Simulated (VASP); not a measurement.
# SnS (Pnma) in VASP: settings compared, part 3 of 3

VASP 6.6.1. The steps go on from the part before.

### 5 Optical spectrum, PBE

INCAR reads:

```
SYSTEM = SnS
ALGO     = Normal         ! electronic algorithm
CSHIFT   = 0.05         
EDIFF    = 1E-7           ! SCF threshold, eV
ENCUT    = 520            ! plane-wave cutoff, eV
GGA      = PE             ! functional
ISIF     = 2              ! what is computed and relaxed
ISMEAR   = 0              ! smearing method
KPAR     = 2            
LASPH    = .True.         ! aspherical terms in the spheres
LCHARG   = .False.        ! write CHGCAR
LOPTICS  = .True.         ! frequency-dependent dielectric function
LREAL    = .False.        ! projectors in reciprocal space
LWAVE    = .False.        ! write WAVECAR
NBANDS   = 88             ! bands
NEDOS    = 2000           ! points of the DOS
NELM     = 80             ! most SCF steps
PREC     = Accurate       ! precision mode
SIGMA    = 0.03           ! smearing width, eV
```

KPOINTS reads:

```
k-points
0
Gamma
  4 8 6
  0 0 0
```

POSCAR reads:

```
SnS                                     
1.0
   11.1022354472      0.0000000000      0.0000000000
    0.0000000000      3.9856078082     -0.0000000000
    0.0000000000      0.0000000000      4.2298583235
  Sn              S             
     4     4
Direct
     0.1185163126585520    0.2500000000000000    0.1099910988655009
     0.3814836873414479    0.7500000000000000    0.6099910988655010
     0.6185163126585520    0.2500000000000000    0.3900089011344991
     0.8814836873414480    0.7500000000000000    0.8900089011344990
     0.8532534970086473    0.2500000000000000    0.4743740982827416
     0.6467465029913527    0.7500000000000000    0.9743740982827416
     0.3532534970086472    0.2500000000000000    0.0256259017172584
     0.1467465029913527    0.7500000000000000    0.5256259017172584
```

Potentials or basis: VASP PAW PBE potentials, release 64 (Sn_d, S).

The run is started by

```sh
$ cat potpaw_PBE.64/Sn_d/POTCAR potpaw_PBE.64/S/POTCAR > POTCAR
$ mpirun -np 2 vasp_std > vasp.out
```

OUTCAR:

```text
SYSTEM = SnS
   EDIFF = 1E-7
   ENCUT = 520
   GGA = PE
   ISIF = 2
   ISMEAR = 0
   LASPH = .True.
   LREAL = .False.
   NELM = 80
   PREC = Accurate

 ion  position               nearest neighbor table
   1  0.119  0.250  0.110-   7 2.63   8 2.68   8 2.68   8 3.19   8 3.19   4 3.43   4 3.43
   2  0.381  0.750  0.610-   8 2.63   7 2.68   7 2.68   7 3.19   7 3.19   3 3.43   3 3.43
   3  0.619  0.250  0.390-   5 2.63   6 2.68   6 2.68   6 3.19   6 3.19   2 3.43   2 3.43
   4  0.881  0.750  0.890-   6 2.63   5 2.68   5 2.68   5 3.19   5 3.19   1 3.43   1 3.43
   5  0.853  0.250  0.474-   3 2.63   4 2.68   4 2.68   4 3.19   4 3.19
   6  0.647  0.750  0.974-   4 2.63   3 2.68   3 2.68   3 3.19   3 3.19
   7  0.353  0.250  0.026-   1 2.63   2 2.68   2 2.68   2 3.19   2 3.19
   8  0.147  0.750  0.526-   2 2.63   1 2.68   1 2.68   1 3.19   1 3.19

  LATTYP: Found a simple orthorhombic cell.
 ALAT       =     3.9856078082
 B/A-ratio  =     1.0612831285
 C/A-ratio  =     2.7855815177

  Lattice vectors:

 A1 = (   0.0000000000,   3.9856078082,   0.0000000000)
 A2 = (   0.0000000000,   0.0000000000,   4.2298583235)
 A3 = (  11.1022354472,   0.0000000000,   0.0000000000)

Analysis of symmetry for initial positions (statically):
=====================================================================
 Subroutine PRICEL returns:
 Original cell was already a primitive cell.

 Routine SETGRP: Setting up the symmetry group for a
 simple orthorhombic supercell.

 Subroutine GETGRP returns: Found  8 space group operations
 (whereof  2 operations were pure point group operations)
 out of a pool of  8 trial point group operations.

The static configuration has the point symmetry S_2 .
 The point group associated with its full space group is D_2h.

Analysis of symmetry for dynamics (positions and initial velocities):
=====================================================================
 Subroutine PRICEL returns:
 Original cell was already a primitive cell.

 Routine SETGRP: Setting up the symmetry group for a
 simple orthorhombic supercell.

 Subroutine GETGRP returns: Found  8 space group operations
 (whereof  2 operations were pure point group operations)
 out of a pool of  8 trial point group operations.

The dynamic configuration has the point symmetry S_2 .
 The point group associated with its full space group is D_2h.

 Subroutine INISYM returns: Found  8 space group operations
 (whereof  2 operations are pure point group operations),
 and found     1 'primitive' translations
[... 167 lines left out ...]
      2     -14.6936      2.00000
      3     -14.6903      2.00000
      4     -14.6846      2.00000
      5     -14.6784      2.00000
      6     -14.6730      2.00000
[... 1309 lines left out ...]
     51      11.7710      0.00000
     52      11.7710      0.00000

 [... further k-points ...]

 [bands above 52 left out]

------------------------ aborting loop because EDIFF is reached ----------------------------------------

  FORCE on cell =-STRESS in cart. coord.  units (eV):
  Direction    XX          YY          ZZ          XY          YZ          ZX
  --------------------------------------------------------------------------------------
  -------------------------------------------------------------------------------------
  Total        3.7172361      3.7321713      3.7245107      0.0000000      0.0000000      0.0000000
  in kB       31.8199809     31.9478275     31.8822524      0.0000000      0.0000000      0.0000000
  external PRESSURE =      31.8833536 kB  Pullay stress =       0.0000000 kB

 VOLUME and BASIS-vectors are now :
 -----------------------------------------------------------------------------
  energy-cutoff  :      520.00
  volume of cell :      187.17
      direct lattice vectors                 reciprocal lattice vectors
    11.102235447  0.000000000  0.000000000     0.090071950  0.000000000  0.000000000
     0.000000000  3.985607808  0.000000000     0.000000000  0.250902760  0.000000000
     0.000000000  0.000000000  4.229858324     0.000000000  0.000000000  0.236414538

 POSITION                                       TOTAL-FORCE (eV/Angst)
 -----------------------------------------------------------------------------------
      1.31580      0.99640      0.46525        -0.057284      0.000000     -0.040423
      4.23532      2.98921      2.58018         0.057284     -0.000000     -0.040423
      6.86691      0.99640      1.64968        -0.057284      0.000000      0.040423
      9.78644      2.98921      3.76461         0.057284      0.000000      0.040423
      9.47302      0.99640      2.00654         0.033223      0.000000     -0.032345
      7.18033      2.98921      4.12146        -0.033223      0.000000     -0.032345
      3.92190      0.99640      0.10839         0.033223      0.000000      0.032345
      1.62921      2.98921      2.22332        -0.033223      0.000000      0.032345
 -----------------------------------------------------------------------------------
    total drift:                               -0.000000     -0.000000      0.000000

  FREE ENERGIE OF THE ION-ELECTRON SYSTEM (eV)
  ---------------------------------------------------
  free  energy   TOTEN  =       -35.3161878568 eV

  energy  without entropy=      -35.3161878568  energy(sigma->0) =      -35.31618786

 electrical conductivity sigma (Mega S m-1) (frequency dependency in vasprun.xml)
  --------------------------------------------------------------------------------------
       0.000       0.000       0.000
       0.000       0.000       0.000
       0.000       0.000       0.000

  frequency dependent IMAGINARY DIELECTRIC FUNCTION (independent particle, no local field effects) density-density
     E(ev)      X         Y         Z        XY        YZ        ZX
  --------------------------------------------------------------------------------------------------------------
     0.00000     0.00000     0.00000     0.00000     0.00000     0.00000     0.00000
     0.48790     0.17222     0.16111     0.16197     0.00000    -0.00000     0.00000
     0.97581     0.65873     0.58476     1.07310     0.00000    -0.00000     0.00000
     1.46371    14.75011     3.46597     9.89620     0.00000    -0.00000     0.00000
     1.95162    22.21708    29.25629     5.79525     0.00000     0.00000     0.00000
     2.43952    15.99611    34.38278    25.30976     0.00000    -0.00000     0.00000
[... 92 lines left out ...]
    47.81457     0.00040     0.00040     0.00040     0.00000    -0.00000     0.00000
    48.30247     0.00038     0.00038     0.00038     0.00000    -0.00000     0.00000

  frequency dependent      REAL DIELECTRIC FUNCTION (independent particle, no local field effects) density-density
     E(ev)        X           Y           Z          XY          YZ          ZX
  --------------------------------------------------------------------------------------------------------------
     0.00000    17.96722    18.64575    17.13475     0.00000    -0.00000     0.00000
     0.48790    18.74242    19.37820    17.84988     0.00000    -0.00000     0.00000
     0.97581    22.14764    22.46332    21.68748     0.00000    -0.00000     0.00000
     1.46371    29.19208    24.68960    16.46602     0.00000    -0.00000     0.00000
     1.95162     8.51699    27.19366    22.48650     0.00000    -0.00000     0.00000
     2.43952    10.58185    -4.97415     8.21667     0.00000     0.00000     0.00000
[... 92 lines left out ...]
    47.81457     0.84484     0.84665     0.84553     0.00000     0.00000     0.00000
    48.30247     0.84866     0.85043     0.84936     0.00000     0.00000     0.00000

  frequency dependent IMAGINARY DIELECTRIC FUNCTION (independent particle, no local field effects) current-current
     E(ev)      X         Y         Z        XY        YZ        ZX
  --------------------------------------------------------------------------------------------------------------
     0.00000    69.56624    72.34694    66.15245     0.00000    -0.00000     0.00000
     0.48790     3.80892     3.92807     3.61578     0.00000    -0.00000     0.00000
     0.97581     2.82755     2.78573     3.20066     0.00000    -0.00000     0.00000
     1.46371    16.71347     5.07368    10.90209     0.00000    -0.00000     0.00000
     1.95162    22.51318    30.55577     6.89317     0.00000    -0.00000     0.00000
     2.43952    16.39246    34.03460    25.52465     0.00000     0.00000     0.00000
[... 92 lines left out ...]
    47.81457     0.00008     0.00008     0.00008     0.00000    -0.00000     0.00000
    48.30247     0.00007     0.00007     0.00007     0.00000    -0.00000     0.00000

  frequency dependent      REAL DIELECTRIC FUNCTION (independent particle, no local field effects) current-current
     E(ev)        X           Y           Z          XY          YZ          ZX
  --------------------------------------------------------------------------------------------------------------
     0.00000    17.93868    18.61853    17.10879     0.00000    -0.00000     0.00000
     0.48790    18.70760    19.34557    17.81723     0.00000    -0.00000     0.00000
     0.97581    22.08454    22.40706    21.58708     0.00000    -0.00000     0.00000
     1.46371    28.15039    24.48557    15.76248     0.00000    -0.00000     0.00000
     1.95162     7.36799    25.58160    22.21061     0.00000    -0.00000     0.00000
     2.43952     9.93283    -6.42469     7.15940     0.00000     0.00000     0.00000
[... 92 lines left out ...]
    47.81457     0.84485     0.84666     0.84554     0.00000     0.00000     0.00000
    48.30247     0.84867     0.85044     0.84937     0.00000     0.00000     0.00000
```

Run time: 4.7 min. Hardware: 2 MPI ranks of Intel Xeon Platinum 8488C (Sapphire Rapids), shared host; peak memory 1.5 GiB.

What came out:

```
Free energy            : -35.3162 eV
Pressure               : 3.2 GPa
Largest force          : 0.070 eV/Å
Band gap on the k mesh : 0.77 eV, indirect (least direct gap 1.14 eV)
```

Forces on the atoms (eV/Å):
```
Sn  -0.057  0.000 -0.040
Sn   0.057  0.000 -0.040
Sn  -0.057  0.000  0.040
Sn   0.057  0.000  0.040
S    0.033  0.000 -0.032
S   -0.033  0.000 -0.032
S    0.033  0.000  0.032
S   -0.033  0.000  0.032
```

Levels at points of the mesh, in eV from the valence-band top:
| k point | band 37 | band 38 | band 39 | band 40 | band 41 | band 42 | band 43 | band 44 |
| --- | --- | --- | --- | --- | --- | --- | --- | --- |
| (0.00, 0.00, 0.00) | -2.02 | -1.31 | -0.83 | -0.69 | 0.77 | 3.05 | 3.09 | 3.16 |
| (0.50, 0.00, 0.00) | -2.26 | -2.26 | -0.72 | -0.72 | 2.67 | 2.67 | 2.82 | 2.82 |
| (0.00, 0.50, 0.00) | -1.04 | -1.04 | -0.78 | -0.78 | 1.16 | 1.16 | 1.74 | 1.74 |
| (0.50, 0.50, 0.00) | -1.00 | -1.00 | -1.00 | -1.00 | 1.62 | 1.62 | 1.62 | 1.62 |
| (0.00, 0.00, 0.50) | -0.94 | -0.94 | -0.08 | -0.08 | 1.46 | 1.46 | 1.89 | 1.89 |
| (0.50, 0.00, 0.50) | -0.73 | -0.73 | 0.00 | 0.00 | 1.35 | 1.35 | 1.86 | 1.86 |
| (0.00, 0.50, 0.50) | -2.57 | -2.57 | -1.61 | -1.61 | 2.77 | 2.77 | 3.02 | 3.02 |
| (0.50, 0.50, 0.50) | -1.79 | -1.79 | -1.79 | -1.79 | 2.59 | 2.59 | 2.59 | 2.59 |

Dielectric function (mean over the directions given):
```tsv
energy (eV)	real part	imaginary part
0.29	18.17	0.09
0.88	20.94	0.50
1.56	23.67	9.60
2.24	17.74	21.35
2.93	6.92	14.60
3.61	2.02	17.59
4.29	-1.37	14.84
4.98	-3.35	10.54
5.66	-3.79	8.17
6.34	-4.27	5.77
7.03	-2.71	4.08
7.71	-2.61	3.44
8.39	-1.83	2.87
9.07	-2.01	2.83
9.76	-1.96	2.20
10.34	-1.81	1.81
11.03	-1.72	1.36
11.71	-1.29	1.07
12.39	-1.02	0.79
13.08	-0.79	0.68
13.76	-0.66	0.63
14.44	-0.51	0.51
15.12	-0.37	0.39
15.81	-0.26	0.36
16.49	-0.13	0.31
17.17	-0.07	0.27
17.86	0.03	0.25
18.54	0.09	0.20
19.22	0.15	0.17
19.91	0.25	0.11
```

Caveat: spectra need much finer meshes, so this one isn't converged; independent-particle spectra lack excitons; spin-orbit coupling is left out, which moves the levels of the heavy elements.

### 6 The runs side by side

```csv
task,level,spin,k mesh,monkhorst-Pack mesh,gap on the mesh (eV),pressure (GPa),largest force (eV/Å)
band structure,PBE,"SOC, no magnetisation",2 × 6 × 6,-,-,3.2,0.05
band structure,TB-mBJ,off,4 × 8 × 6,-,1.06,-,-
dielectric tensor,PBE,off,4 × 10 × 8,yes,-,-,-
optical spectrum,PBE,off,4 × 8 × 6,-,0.77,3.2,0.07
```

Alike in all rows: potentials or basis VASP PAW PBE potentials, release 64 (Sn_d, S); cell as given; cutoff (eV) 520; smearing gaussian 0.03 eV.

Caveats: spin-orbit coupling is left out, which moves the levels of the heavy elements (some runs); the PAW data sets were made with another functional, which shifts forces and pressure a little (some runs); the mesh misses the band edges, which the band path finds closer together (some runs); spectra need much finer meshes, so this one isn't converged (some runs); independent-particle spectra lack excitons (some runs).

Total energies depend on the potentials used, so only differences within one code and one set of settings carry meaning.

### 7 Comparison with measurements

Step 3. A measured gap of SnS is 1.16 eV (indirect; 20 K; “Linear dichroism of the optical properties of SnS and SnSe van der Waals crystals”, 2024, arxiv:2409.17412); the calculated 0.94 eV misses it by -0.22 eV. 2 values of this kind are on record (1.09 to 1.16 eV); this one was drawn at random. Spin-orbit coupling on Sn is left out. The value is that of TB-mBJ, without temperature or zero-point motion.

Step 5. A measured gap of SnS is 1.16 eV (indirect; 20 K; “Linear dichroism of the optical properties of SnS and SnSe van der Waals crystals”, 2024, arxiv:2409.17412); the calculated 0.77 eV misses it by -0.39 eV. 2 values of this kind are on record (1.09 to 1.16 eV); this one was drawn at random. Spin-orbit coupling on Sn is left out. The value is that of PBE on a finite k mesh, which can miss the band edges, without temperature or zero-point motion. Semilocal functionals fall short of measured gaps as a rule.
